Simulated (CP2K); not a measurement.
Crystal: MgAu.

```xyz
2
Lattice="3.2590 0.0000 0.0000 0.0000 3.2590 0.0000 0.0000 0.0000 3.2590" Properties=species:S:1:pos:R:3 pbc="T T T"
Au    0.0000    0.0000    0.0000
Mg    1.6295    1.6295    1.6295
```

Base run:

| Quantity | Value |
| --- | --- |
| Program | CP2K 2026.2 |
| Functional | PBE |
| Potentials or basis | POTENTIAL_UZH Au GTH-PBE-q11, Mg GTH-PBE-q10; TZVP-MOLOPT-PBE-GTH basis |
| Density cutoff | 19048 eV |
| k mesh | 8 × 8 × 8 |
| Occupations | gaussian, width 0.1 eV |
| Spin | no spin polarisation |

Its results: band gap on the k mesh none (metal or under the smearing width); pressure 6.1 GPa.

Problem. The run is repeated on the same cell with these changes: functional from PBE to RPBE; occupations from gaussian, width 0.1 eV to gaussian, width 0.02 eV. What comes out?

Solution. Band gap on the k mesh none (metal or under the smearing width); pressure 8.5 GPa.

Caveats: the basis of atomic orbitals isn't converged, which shifts pressures, moduli and gaps; the potentials were made for another functional, which shifts forces and pressure (some runs).

Wall-clock times with 2 atoms in the input: PBE single point, 78 s; RPBE single point, 89 s. They ran on one thread of Arm Neoverse V1. Launch command: `OMP_NUM_THREADS=1 cp2k.psmp -i mgau_scf.inp -o mgau_scf.out`. Each time covers all that its run computed. The hosts were shared, so the times are rough.
